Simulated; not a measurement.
## Fixed-spin-moment curve of CoTe (P63/mmc)

Geometry: a structure as deposited in COD (the entry's cell lengths or inner coordinates differ somewhat from later room-temperature determinations); nothing is relaxed.

Common settings: LDA, 9×9×6 k mesh, Fermi–Dirac smearing of 0.08 eV. PAW means the program on its default frozen-core files; LAPW is all-electron LAPW. Site moments are integrated in spheres about the atoms, whose radii differ between the methods.

The reference run was typed so:

```yaml
crystal:
  lattice:
    - [3.886, 0.0, 0.0]
    - [-1.943, 3.3653747191, 0.0]
    - [0.0, 0.0, 5.36]
  atoms:
    - { symbol: Co, position: [0.0, 0.0, 0.0], spin: 2.0 }
    - { symbol: Co, position: [0.0, 0.0, 0.5], spin: 2.0 }
    - { symbol: Te, position: [0.3333333333, 0.6666666667, 0.25] }
    - { symbol: Te, position: [0.6666666667, 0.3333333333, 0.75] }
magnetization:
  spin_polarized: true
kpoints:
  mp_grid: { grid: [9, 9, 6] }
scf:
  occupations: { method: fermi_dirac, width: 0.08 }
  lower_state_search: "off"
hamiltonian:
  xc: lda
  pseudopotentials: { kind: paw }
output:
  forces: true
  stress: true
  eigenvalues: true
  populations: true
  dos: { projected: true, de: 0.1, e_range: [-8, 5] }
  write_density: true
  write_potential: true
  elf: true
  volumetric_format: npy
```

Command: `dft run input.yaml --threads 2 --pin off --max-ram 6144MiB --backend cpu --events-out ev --progress --plain --runs-dir out`

The input for «total moment held at 0.8 μB» by PAW differs from it in these lines, output keys apart:

```diff
-    - { symbol: Co, position: [0.0, 0.0, 0.0], spin: 2.0 }
-    - { symbol: Co, position: [0.0, 0.0, 0.5], spin: 2.0 }
+    - { symbol: Co, position: [0.0, 0.0, 0.0], spin: 0.4 }
+    - { symbol: Co, position: [0.0, 0.0, 0.5], spin: 0.4 }
+  initial_magnetization: 0.8
+  spin_locking: { lock_magnetization: hard }
```

The input for «total moment held at 0.8 μB» by LAPW differs from it in these lines, output keys apart:

```diff
-    - { symbol: Co, position: [0.0, 0.0, 0.0], spin: 2.0 }
-    - { symbol: Co, position: [0.0, 0.0, 0.5], spin: 2.0 }
+    - { symbol: Co, position: [0.0, 0.0, 0.0], spin: 0.4 }
+    - { symbol: Co, position: [0.0, 0.0, 0.5], spin: 0.4 }
+  initial_magnetization: 0.8
+  spin_locking: { lock_magnetization: hard }
-  pseudopotentials: { kind: paw }
+  pseudopotentials: { kind: all_electron, lapw: { basis_error: 0.001 } }
```

Each run fixes M = N↑ − N↓ with two Fermi levels; the holding field B = (E_F↑ − E_F↓)/2μB is the slope of the free energy against M over μB. Energies count from each method's free run. The held moment starts spread evenly over Co1, Co2.

Task: Does the cell keep a net moment when the moments are free, and how does its energy change with a held moment?

Result: The free run has no net moment (M = 0.00 μB). 
| M (μB/cell) | ΔF PAW (meV/cell) | ΔF LAPW (meV/cell) | B, PAW (T) | largest site moment, PAW (μB) | pressure, PAW (GPa) |
| --- | --- | --- | --- | --- | --- |
| 0.00 | 0.0 | – | – | 0.00 | -8.7 |
| 0.40 | +8.3 | – | +700 | 0.19 | -8.6 |
| 0.80 | +31.5 | +31.5 | +1287 | 0.38 | -8.2 |
| 1.20 | +67.7 | +67.8 | +1858 | 0.56 | -7.6 |
| 1.80 | +153.7 | – | +3285 | 0.82 | -6.4 |
| 2.40 | +301.5 | +301.9 | +5225 | 1.07 | -4.5 |
| 3.20 | +608.3 | – | +8028 | 1.38 | -1.7 |

Task: The unpolarised density of states at the Fermi level, averaged over the smearing, is 3.66 states/eV per cell. What Stoner enhancement follows from the smallest held moment?

Result: S = M/(μB·B·N) = 0.40/(0.0405 eV × 3.66/eV) ≈ 2.7, so I·N/2 ≈ 0.63; the Stoner criterion for ferromagnetism asks for 1. On this mesh S is a rough figure.

Separate runs put a uniform field on the spins (g = 2):

```json
{"field (T)": "200", "M PAW (μB/cell)": "0.109", "M LAPW (μB/cell)": "0.109"}
{"field (T)": "1000", "M PAW (μB/cell)": "0.597", "M LAPW (μB/cell)": "0.596"}
{"field (T)": "3000", "M PAW (μB/cell)": "1.711", "M LAPW (μB/cell)": "1.709"}
```

The PAW files were made with PBE; the program remakes their cores once for the run's functional and then keeps them frozen. The runs typed with the search for lower states off end where their start leads. Spin–orbit coupling is left out although heavy atoms are present. None of this fixes the real material's magnetic order: only patterns that fit the cell were computed, without spin fluctuations and on one mesh and smearing, with a functional that can overstate moments.

Cost: 19 timed runs behind this (inputs of 4 atoms) needed 4.6 s to 1.8 min of wall time each (median 15 s), on 2 threads of Arm Neoverse V1. The hosts were shared, and the program was a development build.
